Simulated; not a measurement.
**ZrO$_{2}$ (Pca2_1)**

Method: DFT PBE, scalar-relativistic, plane waves, PAW.

Settings: cutoff 420 eV, Γ-centred mesh 4×6×6 on the computed 12-atom cell, Gaussian smearing of 0.02 eV; no spin polarisation.

The structure is relaxed at this level of theory with its symmetry kept. This form isn't the usual stable structure of the compound.

```
CELL_PARAMETERS angstrom
5.32381 0.00000 0.00000
0.00000 5.09790 0.00000
0.00000 0.00000 5.12785
ATOMIC_POSITIONS crystal
Zr 0.96937 0.73423 0.75013
Zr 0.03063 0.26577 0.25013
Zr 0.46937 0.26577 0.75013
Zr 0.53063 0.73423 0.25013
O 0.63548 0.93491 0.89533
O 0.36452 0.06509 0.39533
O 0.13548 0.06509 0.89533
O 0.86452 0.93491 0.39533
O 0.77396 0.46536 0.99855
O 0.22604 0.53464 0.49855
O 0.27396 0.53464 0.99855
O 0.72604 0.46536 0.49855
```

| Item | Value |
| --- | --- |
| Space group | Pca2_1 (No. 29) |
| Volume per atom | 11.60 Å³ |
| Formation energy from the elements' standard states (uncorrected) | -3.397 eV/atom |
| Kohn–Sham band gap | 3.85 eV, indirect from Γ to (0.266, 0.417, 0.380) |
| Löwdin character of the top 1 eV of the valence band | O 2p 93 % |
| Löwdin character of the lowest 1 eV of the conduction band | Zr 4d 87 %, O 2p 10 % |
| Electron masses at the edge by Cartesian direction of the standard setting (m_e; degenerate bands sorted by energy; no spin-orbit coupling) | x: 2.3; y: 3.0; z: 1.3 |
| Hole masses at the edge by Cartesian direction of the standard setting (m_e; degenerate bands sorted by energy; no spin-orbit coupling) | x: 1.0; y: 9.1; z: 2.0 |
| Bulk modulus | 184 GPa |
| Its pressure derivative | 3.8 |
| Electronic dielectric constant xx, yy, zz of the standard setting (independent particles) | 5.4, 5.8, 5.5 |

3 further runs of this set didn't finish or converge.

Cost: 9 runs of about 47 core-minutes in all, on Intel Xeon Platinum 8259CL (Skylake/Cascade Lake) (shared hosts).